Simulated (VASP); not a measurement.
# BaO2 (I4/mmm) in VASP: notebook, part 2 of 2

VASP 6.6.1. Earlier steps stand in the parts before.

## (4) Relaxation of cell and atoms, BLYP

File INCAR:

```
PREC     = Accurate       # precision mode
ENCUT    = 600            # plane-wave cutoff, eV
EDIFF    = 1E-6           # SCF threshold, eV
ISMEAR   = -1             # smearing method
SIGMA    = 0.05           # smearing width, eV
LREAL    = F              # projectors in reciprocal space
LASPH    = T              # aspherical terms in the spheres
NELM     = 100            # most SCF steps
ALGO     = Normal         # electronic algorithm
ISIF     = 3              # what is computed and relaxed
LWAVE    = F              # write WAVECAR
LCHARG   = F              # write CHGCAR
GGA      = B5             # functional
ALDAX    = 1.0          
AGGAX    = 1.0          
AGGAC    = 1.0          
ALDAC    = 0.0          
IBRION   = 2              # ionic algorithm
NSW      = 40             # ionic steps
EDIFFG   = -0.02          # ionic threshold
```

File KPOINTS:

```
regular mesh
0
Gamma
  10 10 10
```

File POSCAR:

```
BaO2
1.0
   -1.9008000000      1.9008000000      3.3893000000
    1.9008000000     -1.9008000000      3.3893000000
    1.9008000000      1.9008000000     -3.3893000000
Ba O
1 2
Direct
    0.0000000000      0.0000000000      0.0000000000
    0.6093000000      0.6093000000      0.0000000000
    0.3907000000      0.3907000000      0.0000000000
```

Run with:

```sh
$ cat potpaw_PBE.64/Ba_sv/POTCAR potpaw_PBE.64/O/POTCAR > POTCAR
$ mpirun -np 1 vasp_std > vasp.out
```

Wall time 6.7 min (1 thread of Intel Xeon 6975P-C (Granite Rapids), shared host); peak memory 0.25 GiB.

It converged, with:

```yaml
Free_energy: -16.5516 eV
Relaxed_volume: 18.15 Å³/atom
Relaxed_cell: a = 4.501 Å, b = 4.501 Å, c = 4.501 Å, α = 128.40°, β = 128.40°, γ = 75.98°
Space_group_after_relaxing_to_0.05_Å: I4/mmm (No. 139)
Energy_gained_by_relaxing: 48.7 meV/atom
Ionic_steps: 9
Pressure_after_relaxing: 0.1 GPa
Largest_force_after_relaxing: 0.012 eV/Å
Band_gap_on_the_k_mesh: 2.51 eV, direct
```

Forces in eV/Å, atoms in the order of the input:
```
Ba   0.000  0.000  0.000
O    0.000  0.000 -0.012
O    0.000  0.000  0.012
```

Stress tensor (GPa, compression positive):
```
0.13 0.00 0.00
0.00 0.13 0.00
0.00 0.00 0.02
```

The path:
```
step  energy change (eV)  largest force (eV/Å)  pressure (GPa)  volume (Å³)
   1              0.0000                0.7773            9.40        48.98
   2             -0.0323                1.7200           -3.51        56.08
   3             -0.1136                0.8079            1.54        52.57
   4             -0.1425                0.1460           -0.40        54.98
   5             -0.1443                0.0556           -0.08        54.50
   6             -0.1453                0.0148            0.03        54.45
   7             -0.1459                0.0590            0.25        54.37
   8             -0.1457                0.1101           -0.14        54.59
   9             -0.1460                0.0125            0.09        54.46
```

Final structure:
```yaml
crystal:
  lattice:
    - [-1.95914, 1.95914, 3.54738]
    - [1.95914, -1.95914, 3.54738]
    - [1.95914, 1.95914, -3.54738]
  atoms:
    - { symbol: Ba, position: [0.00000, 0.00000, 0.00000] }
    - { symbol: O, position: [0.60802, 0.60802, 0.00000] }
    - { symbol: O, position: [0.39198, 0.39198, 0.00000] }
```

Levels at points of the mesh, in eV from the valence-band top:
```csv
k point,band 7,band 8,band 9,band 10,band 11,band 12,band 13,band 14,band 15
"(0.00, 0.00, 0.00)",-5.65,-3.11,-3.11,-0.94,-0.94,3.45,4.47,4.48,6.70
"(0.50, 0.00, 0.00)",-4.65,-4.19,-4.00,-0.39,-0.25,2.79,4.91,5.77,6.86
"(0.50, 0.50, 0.00)",-5.14,-3.05,-2.88,-1.86,-0.23,4.20,6.01,6.27,7.43
"(0.50, 0.50, 0.50)",-4.80,-3.18,-3.18,0.00,0.00,2.51,3.70,5.58,7.64
```

Caveat: the PAW data sets were made with another functional, which shifts forces and pressure a little; spin-orbit coupling is left out, which moves the levels of the heavy elements; the volume moved by +11 % from the deposited cell, more than functionals usually miss. BLYP gives volumes clearly too large for solids.

## (5) Single point, LDA

File INCAR:

```
SYSTEM = BaO2
PREC = Accurate ; ENCUT = 520
EDIFF = 1E-6 ; ISMEAR = 0
SIGMA = 0.02 ; LREAL = .FALSE.
LASPH = .TRUE. ; NELM = 60
ALGO = Normal ; ISIF = 2
LWAVE = .FALSE. ; LCHARG = .FALSE.
GGA = CA ; NBANDS = 18
```

File KPOINTS:

```
regular mesh
0
G
  10 10 10
  0 0 0
```

POSCAR is that of step 4.

Potentials or basis: VASP PAW LDA potentials, release 64 (Ba_sv, O).

Run with:

```sh
$ cat potpaw_LDA.64/Ba_sv/POTCAR potpaw_LDA.64/O/POTCAR > POTCAR
$ mpirun -np 1 vasp_std > vasp.out
```

It took 71 s on 1 thread of Intel Xeon Platinum 8488C (Sapphire Rapids), shared host; peak memory 0.2 GiB.

The run converged. Its results:

- Free energy: -19.4677 eV
- Pressure: -2.7 GPa
- Largest force: 0.275 eV/Å
- Band gap on the k mesh: 1.93 eV, direct

Forces on the atoms (eV/Å):
```
Ba   0.000  0.000  0.000
O    0.000  0.000 -0.275
O    0.000  0.000  0.275
```

Stress tensor (GPa, compression positive):
```
-2.35  0.00  0.00
 0.00 -2.35  0.00
 0.00  0.00 -3.42
```

Levels at points of the mesh, in eV from the valence-band top:
| k point | band 8 | band 9 | band 10 | band 11 | band 12 | band 13 | band 14 | band 15 |
| --- | --- | --- | --- | --- | --- | --- | --- | --- |
| (0.00, 0.00, 0.00) | -3.51 | -3.51 | -1.22 | -1.22 | 3.12 | 4.41 | 4.99 | 7.17 |
| (0.50, 0.00, 0.00) | -4.83 | -4.66 | -0.47 | -0.34 | 2.97 | 4.84 | 5.88 | 7.13 |
| (0.50, 0.50, 0.00) | -3.21 | -3.14 | -2.38 | -0.25 | 4.72 | 6.27 | 6.50 | 7.93 |
| (0.50, 0.50, 0.50) | -3.49 | -3.49 | 0.00 | 0.00 | 1.93 | 4.23 | 5.76 | 7.95 |

Caveat: spin-orbit coupling is left out, which moves the levels of the heavy elements. A k mesh can miss the band edges.

## (6) Single point, LDA

File run.py:

```python
from ase import Atoms
from ase.calculators.vasp import Vasp
from ase.dft.bandgap import bandgap

atoms = Atoms(
    ['Ba', 'O', 'O'],
    cell=[[-1.9008, 1.9008, 3.3893], [1.9008, -1.9008, 3.3893], [1.9008, 1.9008, -3.3893]],
    scaled_positions=[[0.0, 0.0, 0.0], [0.6093, 0.6093, 0.0], [0.3907, 0.3907, 0.0]],
    pbc=True,
)
calc = Vasp(
    directory='calc',
    xc='lda',
    pp='LDA',
    setups='recommended',
    prec='Accurate',
    encut=520,
    ediff=1e-07,
    ismear=0,
    sigma=0.02,
    lreal=False,
    lasph=True,
    nelm=60,
    algo='Fast',
    isif=2,
    lwave=False,
    lcharg=False,
    kpts=[10, 10, 10],
    gamma=True,
    nbands=18,
)
atoms.calc = calc

print('energy (eV):', atoms.get_potential_energy())
print('free energy (eV):', atoms.get_potential_energy(force_consistent=True))
print('forces (eV/A):')
print(atoms.get_forces())
print('stress (eV/A^3, Voigt):', atoms.get_stress())
print('Fermi level (eV):', calc.get_fermi_level())
gap, top, bottom = bandgap(calc)
print('band gap (eV):', gap, 'from (spin, k, band)', top, 'to', bottom)
```

Potentials or basis: VASP PAW LDA potentials, release 64 (Ba_sv, O).

Run with:

```sh
$ python run.py
```

The log of the run:

```text
energy (eV): -19.46766266
free energy (eV): -19.46766266
forces (eV/A):
[[-0.         -0.          0.        ]
 [ 0.          0.         -0.27479138]
 [-0.         -0.          0.27479138]]
stress (eV/A^3, Voigt): [ 0.01473977  0.01473977  0.02142917  0.         -0.         -0.        ]
Fermi level (eV): 2.3670078
band gap (eV): 1.9299 from (spin, k, band) (0, np.int64(101), np.int64(10)) to (0, np.int64(101), np.int64(11))
```

OUTCAR:

```text
ENCUT = 520.000000
   EDIFF = 1.00e-07
   PREC = Accurate
   ISIF = 2
   ISMEAR = 0
   NELM = 60
   LASPH = .TRUE.
   LREAL = .FALSE.

 ion  position               nearest neighbor table
   1  0.000  0.000  0.000-   2 2.65   3 2.65   2 2.79   2 2.79   2 2.79   3 2.79   3 2.79   3 2.79
                             2 2.79   3 2.79
   2  0.609  0.609  0.000-   3 1.48   1 2.65   1 2.79   1 2.79   1 2.79   1 2.79
   3  0.391  0.391  0.000-   2 1.48   1 2.65   1 2.79   1 2.79   1 2.79   1 2.79

  LATTYP: Found a body centered tetragonal cell.
 ALAT       =     3.8016000000
 C/A-ratio  =     1.7830913300

  Lattice vectors:

 A1 = (  -1.9008000000,   1.9008000000,   3.3893000000)
 A2 = (   1.9008000000,  -1.9008000000,   3.3893000000)
 A3 = (   1.9008000000,   1.9008000000,  -3.3893000000)

Analysis of symmetry for initial positions (statically):
=====================================================================
 Subroutine PRICEL returns:
 Original cell was already a primitive cell.

 Routine SETGRP: Setting up the symmetry group for a
 body centered tetragonal supercell.

 Subroutine GETGRP returns: Found 16 space group operations
 (whereof 16 operations were pure point group operations)
[... 164 lines left out ...]
  free energy    TOTEN  =       -19.46766266 eV

  energy without entropy =      -19.46766266  energy(sigma->0) =      -19.46766266

 E-fermi :   2.3670     XC(G=0): -10.5024

 val. band max:        2.2123283133   @ k =   0.5000   0.5000   0.5000
 cond. band min:       4.1422125123   @ k =   0.5000   0.5000   0.5000
 fundamental gap:      1.9298841991
 Fermi energy:         2.3670078047

 k-point     1 :       0.0000    0.0000    0.0000
  band No.  band energies     occupation
      1     -23.9779      2.00000
      2     -18.2720      2.00000
      3     -11.7992      2.00000
      4      -8.6852      2.00000
      5      -8.6852      2.00000
      6      -8.6839      2.00000
[... 481 lines left out ...]
      5      -9.1932      2.00000
      6      -8.7854      2.00000
[... 10 lines left out ...]
     17      11.7499      0.00000
     18      13.5786      0.00000

 [... further k-points ...]
[... 5 lines left out ...]
  --------------------------------------------------------------------------------------
  -------------------------------------------------------------------------------------
  Total       -0.7219935     -0.7219935     -1.0496582      0.0000000      0.0000000      0.0000000
  in kB      -23.6157101    -23.6157101    -34.3333085      0.0000000      0.0000000      0.0000000
  external PRESSURE =     -27.1882429 kB  Pullay stress =       0.0000000 kB

 VOLUME and BASIS-vectors are now :
 -----------------------------------------------------------------------------
  energy-cutoff  :      520.00
  volume of cell :       48.98
      direct lattice vectors                 reciprocal lattice vectors
    -1.900800000  1.900800000  3.389300000     0.000000000  0.263047138  0.147523087
     1.900800000 -1.900800000  3.389300000     0.263047138  0.000000000  0.147523087
     1.900800000  1.900800000 -3.389300000     0.263047138  0.263047138  0.000000000

 POSITION                                       TOTAL-FORCE (eV/Angst)
 -----------------------------------------------------------------------------------
      0.00000      0.00000      0.00000        -0.000000     -0.000000      0.000000
      0.00000      0.00000      4.13020         0.000000      0.000000     -0.274791
      0.00000      0.00000      2.64840        -0.000000     -0.000000      0.274791
 -----------------------------------------------------------------------------------
    total drift:                                0.000000      0.000000     -0.000000

  FREE ENERGIE OF THE ION-ELECTRON SYSTEM (eV)
  ---------------------------------------------------
  free  energy   TOTEN  =       -19.4676626605 eV

  energy  without entropy=      -19.4676626605  energy(sigma->0) =      -19.46766266
```

INCAR:

```text
ENCUT = 520.000000
SIGMA = 0.020000
EDIFF = 1.00e-07
ALGO = Fast
PREC = Accurate
ISIF = 2
ISMEAR = 0
NBANDS = 18
NELM = 60
LASPH = .TRUE.
LCHARG = .FALSE.
LWAVE = .FALSE.
LREAL = .FALSE.
```

It took 2 min on 1 thread of Intel Xeon Platinum 8488C (Sapphire Rapids), shared host; peak memory 0.21 GiB.

Results:

```
Free energy            : -19.4677 eV
Pressure               : -2.7 GPa
Largest force          : 0.275 eV/Å
Band gap on the k mesh : 1.93 eV, direct
```

Forces on the atoms (eV/Å):
```
Ba   0.000  0.000  0.000
O    0.000  0.000 -0.275
O    0.000  0.000  0.275
```

Stress tensor (GPa, compression positive):
```
-2.36  0.00  0.00
 0.00 -2.36  0.00
 0.00  0.00 -3.43
```

Caveat: spin-orbit coupling is left out, which moves the levels of the heavy elements. A k mesh can miss the band edges.

## (7) Summary

```tsv
task	level	potentials or basis	cell	cutoff (eV)	smearing	gap on the mesh (eV)	pressure (GPa)	relaxed volume (Å³/atom)	largest force (eV/Å)
relaxation of cell and atoms	BLYP+D3(BJ)	VASP PAW PBE potentials, release 64 (Ba_sv, O)	relaxed	600	fermi-dirac 0.05 eV	2.50	0.0	17.22	-
relaxation of cell and atoms	BLYP+D4	VASP PAW PBE potentials, release 64 (Ba_sv, O)	relaxed	600	fermi-dirac 0.05 eV	2.51	0.0	17.44	-
relaxation of cell and atoms	BLYP	VASP PAW PBE potentials, release 64 (Ba_sv, O)	relaxed	600	fermi-dirac 0.05 eV	2.51	0.1	18.15	0.01
single point	LDA	VASP PAW LDA potentials, release 64 (Ba_sv, O)	as given	520	gaussian 0.02 eV	1.93	-2.7	-	0.27
```

Alike in all rows: no spin polarisation; k mesh 10 × 10 × 10.

Caveats: spin-orbit coupling is left out, which moves the levels of the heavy elements; the PAW data sets were made with another functional, which shifts forces and pressure a little (some runs); the volume moved by +11 % from the deposited cell, more than functionals usually miss (some runs).

Absolute energies hang on the potentials; compare differences alone.
